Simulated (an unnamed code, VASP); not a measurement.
This is a calculation of HfO2 for VASP 6.6.1.

The input INCAR:

```
  PREC = Accurate
  ENCUT = 600
  EDIFF = 1E-6
  ISMEAR = -1
  SIGMA = 0.05
  LREAL = False
  LASPH = True
  NELM = 100
  ALGO = Fast
  ISIF = 3
  LWAVE = False
  LCHARG = False
  GGA = B5
  ALDAX = 1.0
  AGGAX = 1.0
  AGGAC = 1.0
  ALDAC = 0.0
  IBRION = 2
  NSW = 60
  EDIFFG = -0.02
```

The input KPOINTS:

```
Automatic mesh
0
Gamma
  5 5 5
```

Contents of POSCAR:

```
HfO2
1.0
    5.1180000000      0.0000000000      0.0000000000
    0.0000000000      5.1857000000      0.0000000000
   -0.8586630598      0.0000000000      5.2138671406
Hf O
4 8
Direct
    0.2755000000      0.4603000000      0.7080000000
    0.7245000000      0.9603000000      0.7920000000
    0.7245000000      0.5397000000      0.2920000000
    0.2755000000      0.0397000000      0.2080000000
    0.0742000000      0.1684000000      0.8467000000
    0.9258000000      0.6684000000      0.6533000000
    0.9258000000      0.8316000000      0.1533000000
    0.0742000000      0.3316000000      0.3467000000
    0.4487000000      0.7419000000      0.9801000000
    0.5513000000      0.2419000000      0.5199000000
    0.5513000000      0.2581000000      0.0199000000
    0.4487000000      0.7581000000      0.4801000000
```

Potentials or basis: VASP PAW PBE potentials, release 64 (Hf_pv, O).

Run with:

```console
$ cat potpaw_PBE.64/Hf_pv/POTCAR potpaw_PBE.64/O/POTCAR > POTCAR
$ mpirun -np 1 vasp_std > vasp.out
```

**Question.** Translate it to the unnamed code. Potentials there: unnamed-code PAW.

**Answer.** As run (the cutoff follows the program's own potentials):

input.yaml

```yaml
crystal:
  lattice:
    - [5.118, 0.0, 0.0]
    - [0.0, 5.1857, 0.0]
    - [-0.8586630598, 0.0, 5.2138671406]
  atoms:
    - { symbol: Hf, position: [0.2755, 0.4603, 0.708] }
    - { symbol: Hf, position: [0.7245, 0.9603, 0.792] }
    - { symbol: Hf, position: [0.7245, 0.5397, 0.292] }
    - { symbol: Hf, position: [0.2755, 0.0397, 0.208] }
    - { symbol: O, position: [0.0742, 0.1684, 0.8467] }
    - { symbol: O, position: [0.9258, 0.6684, 0.6533] }
    - { symbol: O, position: [0.9258, 0.8316, 0.1533] }
    - { symbol: O, position: [0.0742, 0.3316, 0.3467] }
    - { symbol: O, position: [0.4487, 0.7419, 0.9801] }
    - { symbol: O, position: [0.5513, 0.2419, 0.5199] }
    - { symbol: O, position: [0.5513, 0.2581, 0.0199] }
    - { symbol: O, position: [0.4487, 0.7581, 0.4801] }
hamiltonian:
  xc: blyp
  pseudopotentials: { kind: paw }
kpoints:
  mp_grid: { grid: [5, 5, 5] }
scf:
  occupations: { method: fermi_dirac, width: 0.05 }
output:
  forces: true
  stress: true
relax:
  f_tol: 0.01
  max_steps: 40
  cell: { stress_tol: 0.05 }
```

Potentials or basis: unnamed-code PAW.

Command:

```bash
$ dft run input.yaml --threads 4 --pin off --max-ram 11264MiB --backend cpu --events-out ev --progress --plain --runs-dir out
```

Both were run:

|  | VASP | unnamed code | unnamed code less VASP |
| --- | --- | --- | --- |
| relaxed volume (Å³/atom) | 12.04 | 12.16 | +0.122 |
| relaxed cell length with the largest relative difference (Å) | 5.399 | 5.421 | +0.0219 |
| energy change over the relaxation (meV/atom) | -16 | -24 | -8.4 |

The two sets of potentials don't hold the same shells in valence.

Caveats: the PAW data sets were made with another functional, which shifts forces and pressure a little (VASP); the plane-wave basis is chosen anew once the cell has moved, so the energies of steps on either side of that aren't comparable (unnamed code); the pressure holds a Pulay correction of +0.9 GPa for the finite cutoff (unnamed code); the PAW data sets come from PBE, with cores solved anew for the run's functional, which leaves a small shift of forces and pressure (unnamed code). A k mesh can miss the band edges. Zero-point motion and thermal expansion aren't in these numbers.

Time and hardware:

|  | VASP | unnamed code |
| --- | --- | --- |
| wall time | not given | 288 s |
| run on | 1 core | 4 threads |
| processor | Intel Xeon 6975P-C (Granite Rapids) | Intel Xeon at 2.5 GHz (Skylake/Cascade Lake) |
| launch command | `mpirun -np 1 vasp_std > vasp.out` | `dft run input.yaml --threads 4 --pin off --max-ram 11264MiB --backend cpu --events-out ev --progress --plain --runs-dir out` |

Each run was timed once on a host shared with other jobs, which can slow it. The unnamed code's time covers its whole relaxation, of 11 steps. The unnamed code was a development build.
